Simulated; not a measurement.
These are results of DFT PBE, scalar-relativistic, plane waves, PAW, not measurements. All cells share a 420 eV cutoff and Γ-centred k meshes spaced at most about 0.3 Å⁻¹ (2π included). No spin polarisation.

These are static total energies at zero pressure.

Question: Order these relaxed structures of Y2AlN3 by energy, lowest first, with the energy over the lowest of them.
A. Space group P6_3mc (No. 186), hexagonal, a = 3.636 Å, c = 16.536 Å. Around Y on its first site lie 4 N at 2.22–2.33 Å; Y on its second site is surrounded by 3 N at 2.19 Å, 1 N at 2.32 Å, 1 N at 2.89 Å and 3 Al at 3.24 Å; Al has 1 N at 1.85 Å, 3 N at 2.14 Å and 3 Y at 3.24 Å; N on its first site has 1 Al at 1.85 Å and 3 Y at 2.19 Å; 2 more sites not described.
B. Space group P321 (No. 150), trigonal, a = 5.583 Å, c = 3.207 Å. Y is surrounded by 3 N at 2.30 Å and 3 N at 2.63 Å; Al has 3 N at 1.85 Å; N is surrounded by 1 Al at 1.85 Å, 2 Y at 2.30 Å and 2 Y at 2.63 Å.
C. Space group P-3m1 (No. 164), trigonal, a = 3.315 Å, c = 7.978 Å. Y is surrounded by 6 N at 2.38–2.40 Å and 3 Al at 3.18 Å; Al is surrounded by 6 N at 2.22 Å and 6 Y at 3.18 Å; N on a site of symmetry 3m has 3 Al at 2.22 Å and 3 Y at 2.38 Å; N on a site of symmetry -3m has 6 Y at 2.40 Å.

Answer: C (0 meV/atom), A (61 meV/atom), B (144 meV/atom). Counting N atoms around Al and Y (those within 1.25 times the shortest such distance or 1.15 times the sum of covalent radii; a plus sign parts nearer from farther groups; a slash parts the counts of unlike sites): C has Y 6, Al 6; A has Y 4/4+1, Al 1+3; B has Y 3+3, Al 3. All come from invented guesses. Shaken at random and relaxed again, C came back. The lowest form computed isn't among them: it has Y and Al ordered on wurtzite sites, space group Cmc2_1 (No. 36), 15.0 Å³/atom, is reached from a Materials Project cell and lies 92 meV/atom below the best shown.

Cells without such a test can be saddle points. Some candidate types were left out of the draw beforehand, so a known form may be missing.
